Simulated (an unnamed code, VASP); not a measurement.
RbCl in VASP and in the unnamed code

```
CELL_PARAMETERS angstrom
3.43839 0.00000 0.00000
0.00000 3.43839 0.00000
0.00000 0.00000 5.15758
ATOMIC_POSITIONS crystal
Rb 0.00000 0.00000 0.00000
Cl 0.50000 0.50000 0.50000
```

Alike in both runs: task single point; functional LDA; k mesh 6 × 6 × 6; occupations gaussian, width 0.05 eV; no spin polarisation.

|  | VASP | unnamed code |
| --- | --- | --- |
| version | VASP 6.6.1 | unnamed code |
| potentials or method | VASP PAW LDA potentials, release 64 (Rb_sv, Cl) | scalar-relativistic, plane waves, PAW |
| plane-wave cutoff (eV) | 520 | 420 |
| valence electrons in the cell | 16 | 16 |

VASP gave:

- gap on the k mesh at the Fermi level (eV): 1.76
- least direct gap on the mesh (eV): 1.99
- pressure (GPa): -2.3
- largest component of the traceless stress (GPa): 11.95

Q: Estimate the unnamed code's values.

A: gap on the k mesh at the Fermi level (eV): 1.75; least direct gap on the mesh (eV): 1.98; pressure (GPa): -2.3; largest component of the traceless stress (GPa): 11.95.

A k mesh can miss the band edges.
